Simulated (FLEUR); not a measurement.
Crystal: AgI (Iodargyrite).

```
I Ag
1.0
     4.59000    0.00000    0.00000
    -2.29500    3.97506    0.00000
     0.00000    0.00000    7.52000
I Ag
2 2
Direct
  0.33333 0.66667 0.50000
  0.66667 0.33333 0.00000
  0.33333 0.66667 0.13000
  0.66667 0.33333 0.63000
```

Base run:

* Program: FLEUR MaX-R8.1 (later development tree)
* Functional: PBEsol
* Potentials or basis: all-electron
* Basis: FLAPW
* Kmax: 4.24 1/bohr
* k mesh: 7 × 7 × 4
* Occupations: fermi-dirac, width 0.05 eV
* Spin: no spin polarisation

Its results: band gap on the k mesh 1.24 eV, direct.

**Question.** The run is repeated on the same cell with these changes: functional from PBEsol to LDA. What comes out?

**Answer.** Band gap on the k mesh 1.09 eV, direct.

Caveats: spin-orbit coupling is left out, which moves the levels of the heavy elements.

Of two timed runs behind this (inputs of 4 atoms), the shorter took 4 min of wall time and the longer 4.9 min, on 4 MPI ranks of Arm Neoverse V2 or Intel Xeon Platinum 8259CL (Skylake/Cascade Lake). The hosts were shared with other jobs.
